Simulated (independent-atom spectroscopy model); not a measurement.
# X-ray fluorescence of Ca₃SbN

Material: Ca₃SbN, density 3.717 g/cm³ (from a cell in the Crystallography Open Database). Simulated primary fluorescence of a thick homogeneous sample (Sherman equation, xraylib cascade cross sections); no secondary enhancement or detector response. Only a fixed set of main lines is modelled (Kα, Kβ; from Sc Lℓ, Lη, Lα, Lβ1-4,6,15, Lγ1-3; from Gd Mα and Mβ, which are rough), and Siegbahn partners within 80 eV are merged at their weighted mean. Lines under 1 keV or 0.3 % are left out.

Conditions: 40 keV photons, incidence 30°, take-off 60° from the surface.

| energy (keV) | assignment | relative intensity | depth (μm) |
| --- | --- | --- | --- |
| 3.604 | Sb Lα1,2 | 0.90 | 7.9 |
| 3.844 | Sb Lβ1 | 0.55 | 9.2 |
| 26.111 | Sb Kα2 | 53.2 | 89 |
| 26.359 | Sb Kα1 | 100.0 | 89 |
| 29.710 | Sb Kβ1,3 | 31.0 | 97 |
| 30.393 | Sb Kβ2 | 6.1 | 99 |

The depth is the 1/e sampling depth of each line in this geometry.

No peak is listed for Ca, N: its lines are not excited, lie outside the range or fall under the cut.
